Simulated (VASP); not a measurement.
# KTaO₃: on-the-fly training of a machine-learned force field

KTaO₃, Pm-3m (no. 221), 40 atoms in the cell. PBEsol, machine-learned force field (on-the-fly training); PAW potentials Ta, K_pv, O (PBE set).

Atoms in the training cell: 40; Temperature the field is meant for (K): 900; Ensemble of the training: NpT, Langevin, temperature ramp.

## Input

INCAR:
```
SYSTEM = KTaO3
  ALGO = Normal
  EDIFF = 1E-6
  ENCUT = 520
  GGA = PS
  IBRION = 0
  ISIF = 3
  ISMEAR = 0
  ISYM = 0
  KPAR = 4
  LANGEVIN_GAMMA = 10 10 10
  LANGEVIN_GAMMA_L = 5
  LASPH = .TRUE.
  LCHARG = .FALSE.
  LREAL = Auto
  LWAVE = .FALSE.
  MDALGO = 3
  ML_LMLFF = .TRUE.
  ML_MB = 1200
  ML_MCONF = 600
  ML_MODE = train
  NELM = 80
  NELMIN = 4
  NSW = 6000
  NWRITE = 0
  PMASS = 100
  POTIM = 1.5
  PREC = Normal
  RANDOM_SEED = 215712 0 0
  SIGMA = 0.05
  TEBEG = 270
  TEEND = 1170
```

KPOINTS:
```
k-points
0
Monkhorst-Pack
  2 2 2
```

POSCAR:
```
KTaO3
1.0
    7.976600000000      0.000000000000      0.000000000000
    0.000000000000      7.976600000000      0.000000000000
    0.000000000000      0.000000000000      7.976600000000
Ta K O
8 8 24
Direct
   -0.006032129669     -0.009961830822     -0.001868176582
    0.003162589861      0.008545344125      0.500825211739
   -0.004157014170      0.494096880711      0.005632067077
    0.012296841082      0.502051767238      0.490722899501
    0.492791927347      0.012035346556      0.001526082094
    0.486970878501     -0.000629562918      0.491250212069
    0.495266493789      0.496329219292     -0.005365544505
    0.504162513881      0.499525467202      0.495566296983
    0.253081296491      0.256242173159      0.237641175152
    0.248068875513      0.242622816568      0.748697526077
    0.240300989794      0.750155633182      0.249715023386
    0.247710770873      0.742117494884      0.747019855599
    0.741791021977      0.239806117297      0.251690838697
    0.741655467709      0.258802969444      0.755390173677
    0.734972419133      0.752046953861      0.241712885483
    0.750248656471      0.750328199929      0.735043027444
   -0.001755804657     -0.001924053091      0.257236169785
   -0.008886845082      0.005551552525      0.741733524837
   -0.002491970710      0.493677959268      0.260897359443
    0.004274099991      0.518291496398      0.754828496194
    0.506356036911      0.006323618155      0.245437066901
    0.499473245894      0.010157627569      0.747017144409
    0.501420150425      0.499840357091      0.254582527589
    0.497255155766      0.498853933590      0.751823193556
    0.000774940239      0.243493673398      0.006738081713
   -0.009767178058      0.240965206613      0.490353094340
    0.007273567276      0.747287503180     -0.007304137441
   -0.008545155035      0.753167749197      0.492065486579
    0.490431425343      0.254618456955     -0.009001637744
    0.497574619632      0.249949139681      0.496650186544
    0.499593105121      0.760070256744     -0.003888078775
    0.490527489214      0.736183995398      0.498459748889
    0.247350322114      0.001994014294     -0.003492048680
    0.246399680593     -0.005425738394      0.496090366028
    0.251205225582      0.497138986080      0.000755523803
    0.264300733646      0.503603927619      0.488144649258
    0.763039612759      0.002616230248     -0.007081312487
    0.756822823943      0.000132805538      0.495372325053
    0.745234744687      0.492527404230      0.000361951087
    0.758039641153      0.497554957510      0.503165439849
```

Commands:
```
cat potpaw_PBE.64/Ta/POTCAR potpaw_PBE.64/K_pv/POTCAR potpaw_PBE.64/O/POTCAR > POTCAR
# POSCAR: the crystal's sites, moved at random by about 0.06 A along each axis
mpirun -np 4 vasp_std > vasp.out
cp ML_ABN ../ML_AB.train
cp ML_FFN ../ML_FF.train
```

## Result

- MD steps with a DFT calculation: 41
- MD steps: 6000
- Force error on the training data while learning (meV/Å): 499.0
- Energy error on the training data while learning (meV/atom): 9.307
- Last threshold of the force error (eV/Å): 0.1295

Errors on the training data as learning went on:

| MD step | Energy (meV/atom) | Forces (meV/Å) | Stress (kbar) |
|---|---|---|---|
| 1 | 0.357 | 86.6 | 588.20 |
| 3 | 0.031 | 42.8 | 0.04 |
| 5 | 0.058 | 30.7 | 0.08 |
| 7 | 0.048 | 24.4 | 0.08 |
| 9 | 0.044 | 23.8 | 0.08 |
| 11 | 0.066 | 24.7 | 0.11 |
| 22 | 0.053 | 20.5 | 0.32 |
| 86 | 4.798 | 407.7 | 10.23 |
| 88 | 4.745 | 401.3 | 10.34 |
| 90 | 4.620 | 395.3 | 10.41 |
| 92 | 4.478 | 388.9 | 10.34 |
| 121 | 8.447 | 411.9 | 8.94 |
| 139 | 8.930 | 427.7 | 6.82 |
| 151 | 8.243 | 436.2 | 5.28 |
| 165 | 6.963 | 457.5 | 6.63 |
| 5824 | 9.307 | 499.0 | 8.03 |

DFT calculations in each fifth of the run: 37, 0, 0, 1, 3.

ML_LOGFILE:
```
ML_LOGFILE 0.2.5

* MEMORY INFORMATION ********************

Estimated memory consumption for ML force field generation (MB):

Persistent allocations for force field  :    881.4
|
|-- CMAT for basis  :    125.8
|-- SINV for basis  :     21.3
|-- FMAT for basis  :    614.7
|-- DESC for basis  :     20.8
|-- DESC product matrix  :     10.8

Persistent allocations for ab initio data     :      2.1
|
|-- Ab initio data  :      2.0
|-- Ab initio data (new)  :      0.1

Temporary allocations for sparsification  :    208.6
|
|-- SVD matrices  :    208.5

Other temporary allocations  :     90.9
|
|-- Descriptors  :     11.0
|-- Regression  :     67.6
|-- Prediction  :     12.3

Total memory consumption  :   1214.3

********************

* MACHINE LEARNING SETTINGS ********************

General settings
------------------------------------------------------------
Machine learning operation mode in strings (supertag)  :         train (I) ML_MODE
Machine learning operation mode  :             0     ML_ISTART
Machine learning force field type  :        kernel     ML_TYPE
Controls the verbosity of the output at each MD step when machine learning is used  :             1     ML_OUTPUT_MODE
[... 440 lines left out ...]

Program part                                         system clock (sec)       cpu time (sec)
---------------------------------------------------|--------------------|-------------------
Setup (file I/O, parameters,...)                   |              0.870 |              0.870
Descriptor and design matrix                       |             71.843 |             69.694
Sparsification of configurations                   |              1.257 |              1.223
Regression                                         |              6.166 |              5.934
Prediction                                         |           1265.521 |           1191.900
---------------------------------------------------|--------------------|-------------------
TOTAL                                              |           1345.656 |           1269.620

********************
```

Limits: These errors are on the data that the field was fitted to, not on fresh structures; the force error is 54 % of the forces' spread, so the field can't be used as it stands; a refit of the same data may do far better and has to be tested.

VASP 6.6.1 took 4652 s on 4 cores (Intel Xeon Platinum 8259CL @ 2.50GHz (Skylake/Cascade Lake)), a shared host.
